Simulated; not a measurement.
# YN: stress in a strained cell

Aim: deform YN (equal xy, yz and zx engineering shear strains of -4 %) and compute stress, forces and field gradients with LAPW, PAW and all-electron datasets made for the crystal.

Program: an electronic-structure code. Level of theory: DFT r²SCAN, scalar-relativistic. These are calculated values, not measurements.

## (1) The system as given

Symmetry: Fm-3m, No. 225, cubic system. Conventional cell: a = 4.897 Å, b = 4.897 Å, c = 4.897 Å, α = 90.00°, β = 90.00°, γ = 90.00°. Around Y (site symmetry m-3m) lie 6 N at 2.45 Å. N (site symmetry m-3m) has 6 Y at 2.45 Å as nearest neighbours.

As a file:

```
Y N
1.0
     0.00000    2.44836    2.44836
     2.44836    0.00000    2.44836
     2.44836    2.44836    0.00000
Y N
1 1
Direct
  0.00000 0.00000 0.00000
  0.50000 0.50000 0.50000
```

Atoms are numbered in the order of the input: Y1, N2.

## (2) The deformed structure

Space group Fm-3m before, R-3m after.

## (3) All-electron LAPW

input.yaml

```yaml
crystal:
  lattice:
    - [-0.0979344582, 2.3993942253, 2.3993942253]
    - [2.3993942253, -0.0979344582, 2.3993942253]
    - [2.3993942253, 2.3993942253, -0.0979344582]
  atoms:
    - { symbol: "Y", position: [0.0, 0.0, 0.0] }
    - { symbol: "N", position: [0.5, 0.5, 0.5] }
kpoints:
  mp_grid: { grid: [13, 13, 13] }
scf:
  occupations: { method: fermi_dirac, width: 0.08 }
hamiltonian:
  xc: r2scan
  pseudopotentials: { kind: all_electron, lapw: { basis_error: 0.00025 } }
output:
  forces: true
  stress: true
  eigenvalues: true
```

Output, cut to the lines that bear on the results:

```text
LAPW: plane waves up to 8.603 Å⁻¹, error target 2.5e-4 eV per atom; small_component_spin mean_spin; N in spheres of 1.142 Å, 7 of its electrons in bands, Dirac shells []; Y in spheres of 1.307 Å, 29 of its electrons in bands, Dirac shells []
[...]
Pseudopotentials: kind: all_electron
Pseudopotential: Y, LAPW, valence charge 29, Koelling and Harmon's equation, gaussian nucleus
Pseudopotential: N, LAPW, valence charge 7, Koelling and Harmon's equation, gaussian nucleus
Functional definition: r2SCAN
[...]
Crystal: 2 atoms, lattice volume = 29.318 Å³
Basis set: ecut = 282.0075124257906 eV, 319 PW (Γ), exchange–correlation at level 3
Bands: 22, of which v1, the nominal top of the filled ones, is band 18 counted from 1 (17 counted from 0)
Symmetry: 12 space group operations
Space group: R-3m (ITA 166), of the structure as read, at distance tolerance 3.1e-5 Å
k-points: 231 of 2197
[...]
SCF iter   1: F=—  HF=-93631.062834 eV  |F-HF|=—  |Δ(HF+E_count)|=         —  Δρ=1.08e-1  dr2=5.10e0  dr2_τ=7.23e-1  ethr=1.42e-2  ⟨swp⟩=2.0  Hψ=33664  notcnv=0
[...]
the basis was enlarged: its passes take 3.5 MiB over the memory plan, 1 of 1 planned eigensolver slots
[...]
the estimated basis errors exceed what lapw.basis_error allows. The state is to be solved again on a larger basis, with plane waves up to 300.071 eV (282.008 eV so far)
[...]
the basis was enlarged: its passes take 3.5 MiB over the memory plan, 1 of 1 planned eigensolver slots
[...]
SCF iter   2: F=-93629.030375 eV  HF=-93629.030375 eV  |F-HF|=3.92e-7  |Δ(HF+E_count)|=   1.39e-6  Δρ=1.34e-5  dr2=1.51e-8  dr2_τ=3.23e-8  ethr=2.42e-10  ⟨swp⟩=3.0  Hψ=16641  notcnv=0
[...]
the run goes on from the SCF that solved its state again
SCF converged after 10 iterations
Free energy (F): -93629.030375 eV
[...]
E sigma→0 (E₀):  -93629.030272 eV
Entropy (-TS):   -0.000207 eV (-0.103 meV/atom)
Fermi energy:    13.818507 eV
[...]
--- Forces (eV/Å), atoms counted from 1 ---
  atom   1  Y      0.00000000     0.00000000     0.00000000
  atom   2  N      0.00000000     0.00000000    -0.00000000
[...]
--- Stress (GPa, compression-positive) ---
       -0.076945       4.797110       4.797110
        4.797110      -0.076945       4.797110
        4.797110       4.797110      -0.076945
  P = ⅓ Tr σ = -0.0769 GPa (-0.769 kbar)
--- Band table (eV; the first three rows and the last of 231) ---
  k-point 0: bands = ["-365.7042", "-355.4669", "-270.9215", "-270.9138", "-270.9138", "-132.3134", "-132.3099", "-132.3099", "-132.3041", "-132.3041", "-28.7716", "-7.7567", "-7.7567", "-7.7395", "-0.1873", "13.3965", "13.3965", "13.6493", "16.7188", "16.7188", "17.3554", "18.5202"]
[...]
```

Wall time 42 s (1 thread, shared host).

Read from it: pressure -0.08 GPa; gap on the k mesh 0.41 eV (an odd mesh misses the zone boundary).

## (4) Frozen-core PAW

input.yaml, as its differences from that of step 3:

```diff
@@ -14,3 +14,3 @@
   xc: r2scan
-  pseudopotentials: { kind: all_electron, lapw: { basis_error: 0.00025 } }
+  pseudopotentials: { kind: paw }
 output:
@@ -19 +19,2 @@
   eigenvalues: true
+  efg: { contact_densities: true }
```

Output, cut to the lines that bear on the results:

```text
Y: output.efg is read without spin–orbit coupling, which moves field gradients at and beside such atoms by some per cent and up to a factor of two; PAW files take it under magnetization.noncollinear and magnetization.spin_orbit
[...]
Pseudopotentials: kind: paw
Pseudopotential: Y, paw, valence charge 11, recommended cutoff 500 eV (meta_gga)
Pseudopotential: N, paw, valence charge 5, recommended cutoff 500 eV (meta_gga)
[... 1 set-up line as earlier in the session ...]
[...]
Crystal: 2 atoms, lattice volume = 29.318 Å³
Basis set: ecut = 500 eV, 729 PW (Γ), exchange–correlation on 100×100×100 points (64 copies of the dense FFT grid, shifted against one another)
Bands: 12, of which v1, the nominal top of the filled ones, is band 8 counted from 1 (7 counted from 0)
[... 2 set-up lines as earlier in the session ...]
k-points: 231 of 2197
[...]
Fermi energy:    12.147603 eV
[...]
--- Forces (eV/Å), atoms counted from 1 ---
  atom   1  Y      0.00000000     0.00000000    -0.00000000
  atom   2  N      0.00000000     0.00000000     0.00000000
[...]
--- Stress (GPa, compression-positive) ---
       -0.080715       4.798046       4.798046
        4.798046      -0.080715       4.798046
        4.798046       4.798046      -0.080715
  P = ⅓ Tr σ = -0.0807 GPa (-0.807 kbar)
--- PAW observables at the nuclei: V_zz in 10²¹ V/m², potentials from the cell's mean, atoms counted from 1 ---
  atom   1  Y  V_zz =    +2.470117   η = 0.0000   by run symmetry: allowed
            electrostatic potential = -5718.885812 V   contact ρ = 443559.274273 e/Å³
  atom   2  N  V_zz =    -0.371200   η = 0.0000   by run symmetry: allowed
            electrostatic potential = -520.645920 V   contact ρ = 1411.814688 e/Å³
--- Band table (eV; the first three rows and the last of 231) ---
  k-point 0: bands = ["-30.4398", "-9.4271", "-9.4271", "-9.4101", "-1.8592", "11.7260", "11.7260", "11.9784", "15.0480", "15.0480", "15.6825", "16.8385"]
[...]
```

Run time: 5.7 s. Hardware: 1 thread, shared host.

In short: pressure -0.08 GPa; gap on the k mesh 0.41 eV (an odd mesh misses the zone boundary); Vzz Y1 2.47 (η = 0.00), N2 -0.37 (η = 0.00) (10²¹ V/m²).

## (5) Datasets made for this crystal

input.yaml, as its differences from that of step 4:

```diff
@@ -14,3 +14,3 @@
   xc: r2scan
-  pseudopotentials: { kind: paw }
+  pseudopotentials: { kind: all_electron, datasets: crystal }
 output:
```

Output, cut to the lines that bear on the results:

```text
[...]
Y: output.efg is read without spin–orbit coupling, which moves field gradients at and beside such atoms by some per cent and up to a factor of two; PAW files take it under magnetization.noncollinear and magnetization.spin_orbit
[...]
[... 1 set-up line as earlier in the session ...]
Pseudopotential: Y, paw, valence charge 11, recommended cutoff 280 eV (normal), Koelling and Harmon's equation, gaussian nucleus
Pseudopotential: N, paw, valence charge 5, recommended cutoff 280 eV (normal), Koelling and Harmon's equation, gaussian nucleus
[... 1 set-up line as earlier in the session ...]
[...]
Crystal: 2 atoms, lattice volume = 29.318 Å³
Basis set: ecut = 280 eV, 319 PW (Γ), exchange–correlation on 75×75×75 points (27 copies of the dense FFT grid, shifted against one another)
Bands: 12, of which v1, the nominal top of the filled ones, is band 8 counted from 1 (7 counted from 0)
[... 1 set-up line as earlier in the session ...]
[...]
--- Forces (eV/Å), atoms counted from 1 ---
  atom   1  Y      0.00000000    -0.00000000     0.00000000
  atom   2  N     -0.00000000     0.00000000     0.00000000
[...]
--- Stress (GPa, compression-positive) ---
       -0.064259       4.796452       4.796452
        4.796452      -0.064259       4.796452
        4.796452       4.796452      -0.064259
  P = ⅓ Tr σ = -0.0643 GPa (-0.643 kbar)
--- PAW observables at the nuclei: V_zz in 10²¹ V/m², potentials from the cell's mean, atoms counted from 1 ---
  atom   1  Y  V_zz =    +2.449775   η = 0.0000   by run symmetry: allowed
            electrostatic potential = -5719.454667 V   contact ρ = 443272.846960 e/Å³
  atom   2  N  V_zz =    -0.361660   η = 0.0000   by run symmetry: allowed
            electrostatic potential = -521.055120 V   contact ρ = 1411.870766 e/Å³
--- Band table (eV; the first three rows and the last of 231) ---
  k-point 0: bands = ["-28.7720", "-7.7567", "-7.7567", "-7.7394", "-0.1870", "13.3970", "13.3970", "13.6497", "16.7190", "16.7190"]
[...]
```

It took 18 s on 1 thread, shared host.

This run gives: pressure -0.06 GPa; gap on the k mesh 0.41 eV (an odd mesh misses the zone boundary); Vzz Y1 2.45 (η = 0.00), N2 -0.36 (η = 0.00) (10²¹ V/m²).

## (6) Stress and forces compared

Stress (GPa, compression positive):

| method | xx | yy | zz | yz | xz | xy |
| --- | --- | --- | --- | --- | --- | --- |
| LAPW | -0.08 | -0.08 | -0.08 | 4.80 | 4.80 | 4.80 |
| PAW | -0.08 | -0.08 | -0.08 | 4.80 | 4.80 | 4.80 |
| crystal datasets | -0.06 | -0.06 | -0.06 | 4.80 | 4.80 | 4.80 |

```
          method  pressure (GPa)  gap on the k mesh (eV)  Vzz Y1 (10²¹ V/m²)  Vzz N2 (10²¹ V/m²)  SCF cycles, all passes   time
            LAPW           -0.08                    0.41                   –                   –                      10   42 s
             PAW           -0.08                    0.41                2.47               -0.37                       7  5.7 s
crystal datasets           -0.06                    0.41                2.45               -0.36                      11   18 s
```

## (7) Outcome

| quantity | value |
| --- | --- |
| pressure | LAPW -0.08, PAW -0.08, crystal datasets -0.06 GPa |
| largest shear or deviatoric stress (LAPW) | 4.80 GPa |

What this shows: The largest part of the stress beyond the pressure is 4.80 GPa in size; the atoms are carried along and not relaxed. No run of the undeformed cell stands beside it, so the pressure holds what the given cell had before the change. PAW: stress within 0.01 GPa of LAPW. Crystal datasets: stress within 0.01 GPa of LAPW.
